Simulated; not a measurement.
GeCl4: a ladder of calculations

Cell of run 1: a measured structure from the Crystallography Open Database (COD), atoms as given.

```cif
data_GeCl4
_symmetry_space_group_name_H-M 'P2_1/c'
_symmetry_Int_Tables_number 14
_cell_length_a 9.6900
_cell_length_b 6.4510
_cell_length_c 9.7740
_cell_angle_alpha 90.000
_cell_angle_beta 103.075
_cell_angle_gamma 90.000
loop_
_atom_site_label
_atom_site_type_symbol
_atom_site_symmetry_multiplicity
_atom_site_Wyckoff_symbol
_atom_site_fract_x
_atom_site_fract_y
_atom_site_fract_z
Ge Ge 4 e 0.2516 0.5735 0.6398
Cl5 Cl 4 e 0.3020 0.4219 0.4677
Cl9 Cl 4 e 0.4284 0.5695 0.8096
Cl13 Cl 4 e 0.0835 0.4197 0.6979
Cl17 Cl 4 e 0.1921 0.8799 0.5853
```

One atom of each set is listed.

Relaxed positions (PBE, cell held):

Ge (0.2515, 0.5756, 0.6374)
Cl5 (0.3029, 0.4210, 0.4624)
Cl9 (0.4314, 0.5719, 0.8102)
Cl13 (0.0796, 0.4186, 0.6961)
Cl17 (0.1903, 0.8878, 0.5815)

All runs are DFT with the program (plane waves and PAW, scalar-relativistic unless spin–orbit coupling is named, Γ-centred meshes, Fermi–Dirac smearing where given) in this cell.

Run 1: PBE, atoms as given; 420 eV, 3×5×3 k-points, smearing 0.01 eV.
Run 2: r2SCAN, atoms as given; 500 eV, 3×5×3 k-points, smearing 0.01 eV.
Run 3: PBE, atoms relaxed; 420 eV, 3×5×3 k-points, smearing 0.01 eV.
Run 4: r2SCAN, at the relaxed atoms; 500 eV, 3×5×3 k-points, smearing 0.01 eV.
Run 5: r2SCAN, atoms relaxed; 500 eV, 3×5×3 k-points, smearing 0.01 eV.

```
run  Cl9 V_zz (η)  Cl13 V_zz (η)  Cl17 V_zz (η)
  1   26.3 (0.01)    25.9 (0.00)    26.2 (0.00)
  2             ?              ?              ?
  3   27.6 (0.02)    27.3 (0.00)    27.6 (0.01)
  4   27.1 (0.02)    26.8 (0.00)    27.1 (0.01)
  5   26.5 (0.01)    26.2 (0.00)    26.5 (0.00)
```

V_zz in 10²¹ V/m²; 3 of the 5 sets of like atoms are followed.

(1) Estimate the row of run 2.

Results:

(1) Cl9: 25.8 (0.01); Cl13: 25.4 (0.00); Cl17: 25.7 (0.00). It lies nearest to run 1, from whose tensors on these sites it differs by 0.56 at most (largest principal value of the difference, on Cl9). Taken one at a time, the positions of the atoms (as given or relaxed) move the tensors on these sites by up to 1.45 (largest principal value of the change, on Cl13), the functional (r2SCAN with its higher cutoff) by 0.56 (Cl9).

In runs 1, 2, 4 the atoms aren't at the calculated equilibrium (largest force 0.83, 0.49, 0.35 eV/Å).

Cost: 5 timed runs behind this (inputs of 20 atoms) took 41 s to 5.1 min of wall time each (median 92 s), on 4 threads of Arm Neoverse N1. Launch command: `dft run input.yaml --threads 4 --pin off --max-ram 8192MiB --backend cpu --events-out ev --progress --plain --runs-dir out`. The hosts were shared with other jobs. The program was a development build.
